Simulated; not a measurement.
# Si (P6/mmm): settings compared, part 3 of 3

The steps go on from the part before.

## 5. Relaxation of cell and atoms, BLYP+D4

input.yaml

```yaml
crystal:
  lattice:
    - [2.6205428149, 0.0, 0.0]
    - [-1.3102714075, 2.2694566494, 0.0]
    - [0.0, 0.0, 2.46635439]
  atoms:
    - { symbol: Si, position: [0.0, 0.0, 0.0] }
hamiltonian:
  xc: blyp
  pseudopotentials: { kind: paw }
  dispersion: d4
kpoints:
  mp_grid: { grid: [12, 12, 11] }
scf:
  occupations: { method: fermi_dirac, width: 0.05 }
output:
  forces: true
  stress: true
  eigenvalues: true
relax:
  f_tol: 0.01
  max_steps: 40
  cell: { stress_tol: 0.05 }
```

Command:

```console
$ dft run input.yaml --threads 2 --pin off --max-ram 5632MiB --backend cpu --events-out ev --progress --plain --runs-dir out
```

It took 2.9 s on 2 threads of Arm Neoverse V1, shared host; peak memory 0.27 GiB.

The run converged. Its results:

* Free energy: -639.6396 eV
* Relaxed volume: 14.87 Å³/atom
* Relaxed cell: a = 2.625 Å, b = 2.625 Å, c = 2.491 Å, α = 90.00°, β = 90.00°, γ = 120.00°
* Space group after relaxing (to 0.05 Å): P6/mmm (No. 191)
* Energy gained by relaxing: 1.7 meV/atom
* Ionic steps: 4
* Pressure after relaxing: 0.0 GPa
* Band gap on the k mesh: none (metal or under the smearing width)

Step by step:
```tsv
step	energy change (eV)	largest force (eV/Å)	volume (Å³)
1	0.0000	0.0000	14.67
2	-0.0015	0.0000	14.80
3	-0.0017	0.0000	14.87
4	-0.0017	0.0000	14.87
```

Final structure:
```yaml
crystal:
  lattice:
    - [2.62535, 0.00000, 0.00000]
    - [-1.31267, 2.27362, 0.00000]
    - [0.00000, 0.00000, 2.49061]
  atoms:
    - { symbol: Si, position: [0.00000, 0.00000, 0.00000] }
```

Levels at points of the mesh, in eV from the Fermi level:
| k point | band 1 | band 2 | band 3 | band 4 | band 5 | band 6 |
| --- | --- | --- | --- | --- | --- | --- |
| (0.00, 0.00, 0.00) | -13.90 | 7.40 | 7.69 | 10.25 | 10.25 | 12.37 |
| (0.00, -0.50, 0.00) | -7.54 | -6.52 | 5.20 | 6.66 | 12.39 | 14.97 |

Caveat: the plane-wave basis is chosen anew once the cell has moved, so the energies of steps on either side of that aren't comparable; pairwise dispersion overbinds metals, which lowers pressure and volume; the PAW data sets come from PBE, with cores solved anew for the run's functional, which leaves a small shift of forces and pressure.

## 6. Single point, PBE

input.yaml

```yaml
crystal:
  lattice:
    - [2.6205428149, 0.0, 0.0]
    - [-1.3102714075, 2.2694566494, 0.0]
    - [0.0, 0.0, 2.46635439]
  atoms:
    - { symbol: Si, position: [0.0, 0.0, 0.0] }
hamiltonian:
  xc: pbe
  pseudopotentials: { kind: paw }
kpoints:
  mp_grid: { grid: [12, 12, 11] }
scf:
  occupations: { method: gaussian, width: 0.029 }
output:
  forces: true
  stress: true
  eigenvalues: true
  write_density: true
  write_potential: true
  elf: true
  volumetric_format: npy
```

Potentials or basis: built-in PAW.

Command:

```console
$ dft run input.yaml --threads 2 --pin off --max-ram 5632MiB --backend cpu --events-out ev --progress --plain --runs-dir out
```

Run time: 0.73 s. Hardware: 2 threads of Arm Neoverse V1, shared host; peak memory 0.25 GiB.

It converged, with:

| Item | Value |
| --- | --- |
| Free energy | -635.5060 eV |
| Pressure | 3.1 GPa |
| Band gap on the k mesh | none (metal or under the smearing width) |

Stress tensor (GPa, compression positive):
```
1.32 0.00 0.00
0.00 1.32 0.00
0.00 0.00 6.58
```

Levels at points of the mesh, in eV from the Fermi level:
| k point | band 1 | band 2 | band 3 | band 4 | band 5 |
| --- | --- | --- | --- | --- | --- |
| (0.00, 0.00, 0.00) | -14.10 | 7.54 | 8.05 | 10.42 | 10.42 |
| (0.00, -0.50, 0.00) | -7.59 | -6.78 | 5.20 | 6.55 | 12.94 |

## 7. Single point, PBE

input.yaml: that of step 6 with these lines changed.

```diff
@@ -13,3 +13,3 @@
 scf:
-  occupations: { method: gaussian, width: 0.029 }
+  occupations: { method: gaussian, width: 0.03 }
 output:
```

Potentials or basis: built-in PAW.

Command:

```console
$ dft run input.yaml --threads 2 --pin off --max-ram 5632MiB --backend cpu --events-out ev --progress --plain --runs-dir out
```

Standard output:

```text
Warning: RAYON_NUM_THREADS=2 ignored (pool sized by the plan → 2); use --threads N
Engine: dft, aarch64-unknown-linux-gnu
Pseudopotentials: kind: paw
Pseudopotential: Si, paw, valence charge 4, recommended cutoff 420 eV (normal), Si.paw
Functional definition: PBE
  parameter kappa = 0.804
  parameter beta = 0.06672455060314922
  exchange = pbe_x(kappa = kappa, mu = beta*pi^2/3)
  correlation = pbe_c(beta = beta)
Crystal: 1 atoms, lattice volume = 14.668 Å³
Basis set: ecut = 420 eV, 279 PW (Γ), exchange–correlation on 36×36×36 points (8 copies of the dense FFT grid, shifted against one another)
Bands: 6, of which v1, the nominal top of the filled ones, is band 2 counted from 1 (1 counted from 0)
Symmetry: 24 space group operations
Space group: P6/mmm (ITA 191), of the structure as read, at distance tolerance 2.4e-5 Å
k-points: 114 of 1584
Non-local potential: Si, projectors of the file, l = 0: 2, l = 1: 2, l = 2: 2
PAW form: soft (Blöchl's): semilocal exchange-correlation on the pseudo side does not see the compensation charge
PAW one-centre angular grid: Si, 110 points (default); XC on 64 Gauss nodes
Initial density: superposition of atomic densities (neutral atoms: chi_scale 0, normalization atom), corrected by the library's trained network
Initial wavefunctions: pseudopotential atomic-orbital guess
Functional: x = pbe(κ = 0.804, μ = 0.2195149727645171), c = pbe(β = 0.06672455060314922)
SCF iter   1: F=—  HF=-635.506063 eV  |F-HF|=—  |Δ(HF+E_count)|=         —  Δρ=1.86e-3  dr2=4.26e-4  ethr=1.77e-3  ⟨swp⟩=5.7  Hψ=6531  notcnv=0
preconditioner: auto → none  [insulator: Δε(μ)=0.056 eV  Ē_g=13.905 eV  σ=0.030 eV  W_gap=0.53  n_scr=0 (ndim 8)  ℏωp=19.4 eV  f_vac=0.000  D(μ)=0.57/eV (n_scr^D=2)  ε∞_Penn≈2.9]
SCF iter   2: F=—  HF=-635.506012 eV  |F-HF|=—  |Δ(HF+E_count)|=   5.09e-5  Δρ=6.89e-4  dr2=4.51e-5  ethr=1.07e-5  ⟨swp⟩=1.5  Hψ=1666  notcnv=0
SCF iter   3: F=—  HF=-635.506003 eV  |F-HF|=—  |Δ(HF+E_count)|=   9.73e-6  Δρ=1.26e-4  dr2=1.14e-6  ethr=1.13e-6  ⟨swp⟩=1.5  Hψ=771  notcnv=0
iter 4 did not close the SCF: its close was put off for the readings that it lacked (scf_convergence_deferred on its scf_iter line)
SCF iter   4: F=-635.506003 eV  HF=-635.506003 eV  |F-HF|=1.33e-8  |Δ(HF+E_count)|=   8.08e-7  Δρ=1.37e-5  dr2=2.83e-8  ethr=2.85e-8  ⟨swp⟩=1.9  Hψ=876  notcnv=0
iter 5 did not close the SCF: its close was put off for the readings that it lacked (scf_convergence_deferred on its scf_iter line)
SCF iter   5: F=-635.506003 eV  HF=-635.506003 eV  |F-HF|=1.29e-9  |Δ(HF+E_count)|=   9.72e-9  Δρ=4.38e-6  dr2=2.82e-9  ethr=7.07e-10  ⟨swp⟩=1.1  Hψ=680  notcnv=0
SCF iter   6: F=-635.506003 eV  HF=-635.506003 eV  |F-HF|=1.93e-12  |Δ(HF+E_count)|=   1.07e-9  Δρ=2.13e-7  dr2=6.56e-12  ethr=7.06e-11  ⟨swp⟩=4.7  Hψ=2780  notcnv=0
SCF 1 converged in 6 iterations: F = -635.506003 eV  dr2 = 6.56e-12
SCF converged after 6 iterations
Free energy (F): -635.506003 eV
Harris-Foulkes:  -635.506003 eV  (|F-HF|=1.93e-12)
Internal energy: -635.505746 eV  (E = F + TS)
E sigma→0 (E₀):  -635.505875 eV
Entropy (-TS):   -0.000257 eV (-0.257 meV/atom)
Fermi energy:    10.204238 eV
--- Per-component energies (eV) ---
  E_band       = 18.553376
  E_kinetic    = 41.596764
  E_local      = -0.504099  (includes V_loc(G=0)·N_el)
  E_nonlocal   = 25.494872
  E_hartree    = 1.039711
  E_xc         = -56.059407
  E_vxc        = -47.930052  (∫ρ·V_xc dr)
  E_paw        = -512.456825  (= ΣΔE_a)
  E_vpaw       = -2.183541  (= ΣTr[D̂ρ^β])
  E_aug_tail   = 0.000006  (compensation charges beyond the density's cutoff)
  E_ewald      = -134.616768
  E_smearing   = -0.000257  (= −TS)
  E_closure    = -0.000000  (closes the sum)
  Σ components = -635.506003   (vs F -635.506003, Δ=0.00e0)
--- Forces (eV/Å), atoms counted from 1 ---
  atom   1  Si     0.00000000     0.00000000     0.00000000
  max |Σ_I F_I| component: 1.03e-33 eV/Å
--- Stress (GPa, compression-positive) ---
        1.319414      -0.000000       0.000000
       -0.000000       1.319414       0.000000
        0.000000       0.000000       6.577178
  P = ⅓ Tr σ = 3.0720 GPa (30.720 kbar)
--- Band table (eV; the first three rows and the last of 114) ---
  k-point 0: bands = ["-3.8950", "17.7452", "18.2503", "20.6220", "20.6220", "22.5048"]
  k-point 1: bands = ["-3.7014", "14.6227", "20.7731", "20.7731", "21.2852", "22.6592"]
  k-point 2: bands = ["-3.1236", "11.3844", "21.2249", "21.2249", "23.1073", "23.1073"]
  k-point 113: bands = ["8.8569", "9.2736", "9.2736", "11.7310", "14.3245", "14.3245"]
```

rho_z.tsv:

```text
# z_ang	rho[e/angstrom^3]
# format = dft-planar-average/11
# lattice	2.620542815	0.000000000	0.000000000
# lattice	-1.310271407	2.269456649	0.000000000
# lattice	0.000000000	0.000000000	2.466354390
# sites	1
# site	14	0.000000000	0.000000000	0.000000000
0.000000	3.241599e-1
0.137020	3.220699e-1
0.274039	3.162603e-1
0.411059	3.069123e-1
0.548079	2.925534e-1
0.685098	2.719178e-1
[... 10 lines left out ...]
2.192315	3.162603e-1
2.329335	3.220699e-1
```

Run time: 0.71 s. Hardware: 2 threads of Arm Neoverse V1, shared host; peak memory 0.25 GiB.

What came out:

```
Free energy            : -635.5060 eV
Pressure               : 3.1 GPa
Band gap on the k mesh : none (metal or under the smearing width)
```

Stress tensor (GPa, compression positive):
```
1.32 0.00 0.00
0.00 1.32 0.00
0.00 0.00 6.58
```

## 8. Summary

```tsv
task	level	cell	smearing	gap on the mesh (eV)	pressure (GPa)	relaxed volume (Å³/atom)
relaxation of cell and atoms	revPBE+D3(BJ)	relaxed	fermi-dirac 0.05 eV	none	0.0	14.06
relaxation of cell and atoms	revPBE+D4	relaxed	fermi-dirac 0.05 eV	none	0.0	14.17
relaxation of cell and atoms	BLYP+D3(BJ)	relaxed	fermi-dirac 0.05 eV	none	0.0	14.65
relaxation of cell and atoms	BLYP+D4	relaxed	fermi-dirac 0.05 eV	none	0.0	14.87
single point	PBE	as given	gaussian 0.029 eV	none	3.1	-
single point	PBE	as given	gaussian 0.03 eV	none	3.1	-
```

Alike in all rows: potentials or basis built-in PAW; no spin polarisation; k mesh 12 × 12 × 11; cutoff (eV) 420.

Caveats: the plane-wave basis is chosen anew once the cell has moved, so the energies of steps on either side of that aren't comparable (some runs); pairwise dispersion overbinds metals, which lowers pressure and volume (some runs); the PAW data sets come from PBE, with cores solved anew for the run's functional, which leaves a small shift of forces and pressure (some runs).

Absolute energies hang on the potentials; compare differences alone.
